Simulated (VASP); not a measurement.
# SiC7 (a cell with a defect) in VASP: further runs, part 2 of 2

VASP 6.6.1. Earlier steps stand in the parts before.

## Step 6: Single point, LDA (grid = ENCUT=460 dk=0.45 cell=2x2x1 ISMEAR=0 SIGMA=0.05 LREAL=Auto EDIFF=1e-06)

INCAR

```
PREC = Accurate ; ENCUT = 460
EDIFF = 1E-6 ; ISMEAR = 0
SIGMA = 0.05 ; LREAL = Auto
LASPH = True ; NELM = 120
ALGO = Fast ; ISIF = 2
LWAVE = False ; LCHARG = False
GGA = CA ; NBANDS = 24
```

KPOINTS

```
Automatic mesh
0
Gamma
  7 7 7
```

POSCAR

```
SiC7
1.0
    0.0000000000      3.5667400000      3.5667400000
    3.5667400000      0.0000000000      3.5667400000
    1.7833700000      1.7833700000      0.0000000000
Si C
1 7
Direct
    0.3750000000      0.3750000000      0.7500000000
    0.3750000000      0.8750000000      0.7500000000
    0.8750000000      0.3750000000      0.7500000000
    0.8750000000      0.8750000000      0.7500000000
    0.2500000000      0.2500000000      0.5000000000
    0.2500000000      0.7500000000      0.5000000000
    0.7500000000      0.2500000000      0.5000000000
    0.7500000000      0.7500000000      0.5000000000
```

Potentials or basis: VASP PAW LDA potentials, release 64 (Si, C).

Launch:

```console
$ cat potpaw_LDA.64/Si/POTCAR potpaw_LDA.64/C/POTCAR > POTCAR
$ mpirun -np 1 vasp_std > vasp.out
```

OUTCAR:

```text
PREC = Accurate
   ENCUT = 460
   EDIFF = 1E-6
   ISMEAR = 0
   LREAL = Auto
   LASPH = True
   NELM = 120
   ISIF = 2
   GGA = CA

 Found     64 irreducible k-points:

 Following reciprocal coordinates:
            Coordinates               Weight
  0.000000  0.000000  0.000000      1.000000
  0.142857  0.000000  0.000000      4.000000
  0.285714  0.000000  0.000000      4.000000
  0.428571  0.000000  0.000000      4.000000
  0.142857  0.142857  0.000000      2.000000
  0.285714  0.142857  0.000000      4.000000
   k-points           NKPTS =     64   k-points in BZ     NKDIM =     64   number of bands    NBANDS=     24
   number of dos      NEDOS =    301   number of ions     NIONS =      8
   total plane-waves  NPLWV =  23328
   dimension x,y,z NGX =    36 NGY =   36 NGZ =   18
   dimension x,y,z NGXF=    72 NGYF=   72 NGZF=   36
   ions per type =               1   7
   NGX,Y,Z   is equivalent  to a cutoff of  11.86, 11.86, 11.86 a.u.
   NGXF,Y,Z  is equivalent  to a cutoff of  23.73, 23.73, 23.73 a.u.
 SYSTEM =  unknown system
   PREC   = accura    normal or accurate (medium, high low for compatibility)
[... 66 lines left out ...]
  band No.  band energies     occupation
      1      -9.7723      2.00000
      2      -4.1260      2.00000
      3      -3.3934      2.00000
      4      -1.9832      2.00000
      5      -1.8270      2.00000
      6      -1.0313      2.00000
[... 151 lines left out ...]
     23      19.7128      0.00000
     24      20.3553      0.00000

 [... further k-points ...]

------------------------ aborting loop because EDIFF is reached ----------------------------------------

  FORCE on cell =-STRESS in cart. coord.  units (eV):
  Direction    XX          YY          ZZ          XY          YZ          ZX
  --------------------------------------------------------------------------------------
  -------------------------------------------------------------------------------------
  Total       28.7203818     28.7203818     27.8964420     -0.5191773      0.0000000      0.0000000
  in kB     1014.1131974   1014.1131974    985.0199829    -18.3320872      0.0000000      0.0000000
  external PRESSURE =    1004.4154592 kB  Pullay stress =       0.0000000 kB

 VOLUME and BASIS-vectors are now :
 -----------------------------------------------------------------------------
  energy-cutoff  :      460.00
  volume of cell :       45.37
      direct lattice vectors                 reciprocal lattice vectors
     0.000000000  3.566740000  3.566740000    -0.140184034  0.140184034  0.140184034
     3.566740000  0.000000000  3.566740000     0.140184034 -0.140184034  0.140184034
     1.783370000  1.783370000  0.000000000     0.280368067  0.280368067 -0.280368067

 POSITION                                       TOTAL-FORCE (eV/Angst)
 -----------------------------------------------------------------------------------
      2.67505      2.67505      2.67505         0.000000     -0.000000     -1.457496
      4.45843      2.67505      4.45843         0.294130     -0.294130      0.146383
      2.67505      4.45843      4.45843        -0.294130      0.294130      0.146383
      4.45843      4.45843      6.24179         0.000000     -0.000000      0.308474
      1.78337      1.78337      1.78337        -0.000000     -0.000000    -13.249970
      3.56674      1.78337      3.56674         7.025687     -7.025687      7.084899
      1.78337      3.56674      3.56674        -7.025687      7.025687      7.084899
      3.56674      3.56674      5.35011         0.000000     -0.000000     -0.063572
 -----------------------------------------------------------------------------------
    total drift:                               -0.000000     -0.000000      0.000006

  FREE ENERGIE OF THE ION-ELECTRON SYSTEM (eV)
  ---------------------------------------------------
  free  energy   TOTEN  =       -68.9808928980 eV

  energy  without entropy=      -68.9808928980  energy(sigma->0) =      -68.98089290
```

stdout:

```text
POSCAR found type information on POSCAR SiC
 POSCAR found :  2 types and       8 ions
 scaLAPACK will be used
 -----------------------------------------------------------------------------
|                                                                             |
|                                                                             |
|     You have a (more or less) 'small supercell' and for smaller cells       |
|     it is recommended to use the reciprocal-space projection scheme!        |
|     The real-space optimization is not efficient for small cells and it     |
|     is also less accurate ...                                               |
|     Therefore, set LREAL=.FALSE. in the INCAR file.                         |
|                                                                             |
 -----------------------------------------------------------------------------

 LDA part: xc-table for (Slater(with rela. corr.)+CA(PZ))
 , standard interpolation
 POSCAR, INCAR and KPOINTS ok, starting setup
 FFT: planning ... GRIDC
 FFT: planning ... GRID_SOFT
 FFT: planning ... GRID
 WAVECAR not read
 entering main loop
```

The run converged, but some of its settings lie outside the range that counts as converged, so its numbers aren't taken as properties of the crystal.

What came out:

- Free energy: -68.9809 eV
- Pressure: 100.4 GPa
- Largest force: 13.250 eV/Å
- Band gap on the k mesh: 2.66 eV, indirect (least direct gap 3.58 eV)

Caveat: the k mesh is coarse (spacing up to 0.44 Å⁻¹), so the values aren't converged; the cutoff is under 1.25 times the usual one of these potentials, so pressure, stress and relaxed cells hold a basis-set (Pulay) error; the pressure on the cell as given is tens of GPa.
